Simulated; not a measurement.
# Al2O3: Ge on an Al site

Level of theory: PBE, collinear spin where a state has unpaired electrons to hold, scalar-relativistic; plane waves to 420 eV (PAW set soft_2), k-mesh 2×2×2 shifted by half a step.

The relaxed host crystal (Kohn–Sham gap 5.85 eV over the whole zone):

```xyz
10
Lattice="2.4043 1.3881 4.3749 -2.4043 1.3881 4.3749 0.0000 -2.7762 4.3749" Properties=species:S:1:pos:R:3 pbc="T T T"
Al    0.0000    0.0000    1.9408
Al    0.0000    0.0000    4.6215
Al    0.0000    0.0000    8.5032
Al    0.0000    0.0000   11.1839
O     0.9321    1.3881    7.6561
O    -0.7361    1.5013    5.4686
O     0.7361   -1.5013    7.6561
O    -1.6682    0.1131    7.6561
O     1.6682   -0.1131    5.4686
O    -0.9321   -1.3881    5.4686
```

Supercell of 40 atoms, rows of the matrix [[-1,1,1],[1,-1,1],[1,1,-1]] times the cell vectors; Ge on an Al site at (0.148, 0.148, 0.148) in fractions of the cell above. Atoms are relaxed at the host's cell; charged cells sit in a uniform background.

Distances from the Ge atom (Å), by shell of the perfect crystal:

| shell | perfect crystal | charge +1 | charge 0 |
| --- | --- | --- | --- |
| 3 O | 1.87 | 1.87 | 1.98 |
| 3 O | 1.99 | 1.98 | 2.15 |
| 1 Al | 2.68 | 2.74 | 2.79 |
| 3 Al | 2.82 | 2.87 | 2.87 |

```
charge  moment of the cell (μB)  moment on Ge (μB)  gap of the cell on the mesh (eV)           carriers
    +1                     0.00               0.00                              5.43  none in the bands
     0                     1.00               0.21                              0.44  none in the bands
```

On this mesh the host's own supercell has a gap of 6.95 eV.

Formation energy of the neutral defect: 6.21 eV, taking atoms from and to the elements' standard states (no corrections for gases), so it belongs to those chemical potentials alone.

Charge-transition levels, with point-charge and potential-alignment terms: (+1/0) lies 4.26 eV above the valence band top. Lowest charge for a Fermi level at the valence band top: +1, at mid gap: +1, at the conduction band bottom: 0 (among the charges +1, 0). With the Fermi level at the valence band top the state +1 costs 1.95 eV, and 4.88 eV with the Fermi level at mid gap, which lies 2.93 eV above the valence band top; atoms are taken from and to the elements' standard states.

Caveats: semilocal functionals make gaps too small, which shifts levels too; small supercell, so energies and levels can be off by tenths of an eV; the atoms kept the symmetry of the start, so a distorted state could lie lower.

Timing: 6 of the runs behind this took 2 to 56 s of wall time each (median 13 s), on 8 threads of Arm Neoverse V1. Of these: PBE single point (40 atoms), 2 s; PBE cell relaxation (10 atoms), 4.5 s; PBE relaxation (2 runs, 40 atoms), 21 to 35 s each; PBE phonon run, 56 s. Launch command: `dft run input.yaml --threads 8 --pin off --max-ram 16384MiB --backend cpu --events-out ev --progress --plain --runs-dir out`. This isn't a like-for-like benchmark. The machines were shared with other jobs. The program was a development build.
